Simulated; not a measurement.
Crystal: MgO2.

```
Mg O
1.0
     4.82861    0.00000    0.00000
     0.00000    4.82861    0.00000
     0.00000    0.00000    4.82861
Mg O
4 8
Direct
  0.00000 0.00000 0.00000
  0.50000 0.00000 0.50000
  0.50000 0.50000 0.00000
  0.00000 0.50000 0.50000
  0.58942 0.91058 0.08942
  0.91058 0.08942 0.58942
  0.08942 0.58942 0.91058
  0.41058 0.41058 0.41058
  0.58942 0.58942 0.58942
  0.91058 0.41058 0.08942
  0.08942 0.91058 0.41058
  0.41058 0.08942 0.91058
```

The cell is a database's computed one.

| Quantity | Value |
| --- | --- |
| Program | unnamed code |
| Task | relaxation of cell and atoms |
| Functional | RPBE |
| Potentials or basis | built-in PAW |
| Cutoff | 420 eV (not typed: the program's choice for these potentials) |
| k mesh | 6 × 6 × 6 |
| Occupations | fermi-dirac, width 0.05 eV |
| Spin | no spin polarisation |

At the start: volume 9.38 Å³/atom.

Where does the relaxation end?

It ends after 8 steps and the volume is 10.14 Å³/atom (+8.1 %); space group Pa-3 (No. 205, to 0.05 Å).

Step by step:
| step | energy change (eV) | largest force (eV/Å) | volume (Å³) |
| --- | --- | --- | --- |
| 1 | 0.0000 | 0.0076 | 112.58 |
| 2 | -0.1736 | 0.0016 | 116.45 |
| 3 | -0.2271 | 0.0091 | 120.56 |
| 4 | -0.2260 | 0.0038 | 120.91 |
| 5 | -0.2830 | 0.0015 | 120.91 |
| 6 | -0.2818 | 0.0036 | 121.65 |
| 7 | -0.2814 | 0.0014 | 121.72 |
| 8 | -0.2847 | 0.0015 | 121.72 |

Final structure:
```
Mg O
1.0
     4.95593    0.00000    0.00000
     0.00000    4.95593    0.00000
     0.00000    0.00000    4.95593
Mg O
4 8
Direct
  0.00000 0.00000 0.00000
  0.50000 0.00000 0.50000
  0.50000 0.50000 0.00000
  0.00000 0.50000 0.50000
  0.58811 0.91189 0.08811
  0.91189 0.08811 0.58811
  0.08811 0.58811 0.91189
  0.41189 0.41189 0.41189
  0.58811 0.58811 0.58811
  0.91189 0.41189 0.08811
  0.08811 0.91189 0.41189
  0.41189 0.08811 0.91189
```

Caveat: the plane-wave basis is chosen anew once the cell has moved, so the energies of steps on either side of that aren't comparable; the pressure holds a Pulay correction of +0.7 GPa for the finite cutoff; the PAW data sets come from PBE, with cores solved anew for the run's functional, which leaves a small shift of forces and pressure.

Cost: the RPBE cell relaxation behind this (12 atoms in its input) took 18 s on 4 threads of AMD EPYC 7R43 (Zen 3), with a peak memory of 0.54 GiB. Launch command: `dft run input.yaml --threads 4 --pin off --max-ram 11264MiB --backend cpu --events-out ev --progress --plain --runs-dir out`. The host was shared, and the program was a development build.
